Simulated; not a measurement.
# HBr: a single-point run

The task is a single-point run on HBr. The structure is shown as the input types it.

Method: density functional or hybrid calculation with the settings of its input, plane waves (as first typed).

2 further runs of the same task are left out: 1 for a known fault of the program, 1 that didn't finish.

## Step 1: The starting structure

The structure is orthorhombic, space group Cmc2_1 (No. 36). Conventional cell: a = 6.113 Å, b = 5.226 Å, c = 5.383 Å, α = 90.00°, β = 90.00°, γ = 90.00°. H (site symmetry m) is surrounded by 1 Br at 1.45 Å. Br (site symmetry m) has 1 H at 1.45 Å as nearest neighbours.

Coordinates:

```
CELL_PARAMETERS angstrom
3.05628 -2.61301 0.00000
3.05628 2.61301 0.00000
0.00000 0.00000 5.38278
ATOMIC_POSITIONS crystal
H 0.94010 0.05990 0.18434
H 0.05990 0.94010 0.68434
Br 0.74271 0.25729 0.99466
Br 0.25729 0.74271 0.49466
```

## Step 2: Input and run

File input.yaml:

```yaml
crystal:
  lattice:
    - [3.0562783649, -2.6130092332, 0.0]
    - [3.0562783649, 2.6130092332, 0.0]
    - [0.0, 0.0, 5.3827816228]
  atoms:
    - { symbol: H, position: [0.940096402, 0.059903598, 0.1843387002] }
    - { symbol: H, position: [0.059903598, 0.940096402, 0.6843387002] }
    - { symbol: Br, position: [0.7427133337, 0.2572866663, -0.0053387002] }
    - { symbol: Br, position: [0.2572866663, 0.7427133337, 0.4946612998] }
kpoints:
  mp_grid: { grid: [1, 1, 1] }
hamiltonian:
  xc: r2scan
scf:
  occupations: { method: fixed }
  n_extra_bands: 5
output:
  forces: true
  stress: true
  eigenvalues: true
```

Command:

```
dft run input.yaml --threads 4 --pin off --max-ram 3686MiB --backend cpu --events-out ev --progress --plain --runs-dir out
```

What happens when this is run?

The program finished normally. It gives a pressure of 15 GPa, which is large; a structure far from rest gives such values too, whatever the setting.

Look at the input: kpoints.mp_grid.grid is [1, 1, 1]. One k-point can't sample the Brillouin zone of so small a cell.

Run again and compare: set kpoints.mp_grid.grid to [4, 4, 4].

Time and hardware: of two timed runs behind this (inputs of 4 atoms), the shorter needed 0.88 s of wall time and the longer 2 s, on 4 threads (processor not recorded). Of these: r2SCAN single point, 2 s. The program was a development build.
